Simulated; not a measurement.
BiPO₄: do the settings matter for the field gradients?

Cell: a COD entry, atoms as given.

Space group P2_1 (No. 4); a = 4.7100, b = 7.0600, c = 4.8800 Å, β = 96.30°.

```
site  Wyckoff  site symmetry       x       y       z
  Bi       2a              1  0.1750  0.0000  0.1440
   P       2a              1  0.3250  0.5000  0.3100
  O5       2a              1  0.1250  0.6680  0.2200
  O7       2a              1  0.2570  0.3320  0.1080
  O9       2a              1  0.2780  0.4390  0.6070
 O11       2a              1  0.6400  0.5610  0.3000
```

One atom of each set is listed.

Reference run. Method: Kohn–Sham DFT, PBE, plane waves and PAW, scalar-relativistic, 420 eV cutoff, Γ-centred 5×3×4 k-points, Fermi–Dirac smearing 0.02 eV.

Task: The input is changed as follows: `basis.xc_grid`: not typed → 3. What happens to V_zz (10²¹ V/m²) and η?

Result: 

```
site  V_zz reference  η reference  V_zz changed  η changed
  Bi          -13.31         0.25        -13.31       0.25
   P           -1.13         0.24         -1.13       0.24
  O5            7.22         0.85          7.22       0.85
  O7            7.27         0.54          7.27       0.54
  O9            7.13         0.82          7.13       0.82
 O11           -7.19         0.77         -7.19       0.77
```

All printed values agree. SCF iterations: 8 and 7.

On the reference run: At this cell the principal stresses reach 7 GPa in size with PBE, which can matter for small gradients. The largest force is 1.8 eV/Å, so the atoms aren't at the calculated equilibrium and relaxing them would move these values. Spin–orbit coupling is left out, which by the program's warning shifts gradients at and beside heavy atoms such as Bi by some per cent, and by up to a factor of two.

Cost: of two timed runs behind this (inputs of 12 atoms), the shorter needed 38 s of wall time and the longer 40 s, on one thread of Arm Neoverse V1. Launch command: `dft run input.yaml --threads 1 --pin off --max-ram 2560MiB --backend cpu --events-out ev --progress --plain --runs-dir out`. The hosts were shared, so the times are rough. The program was a development build.
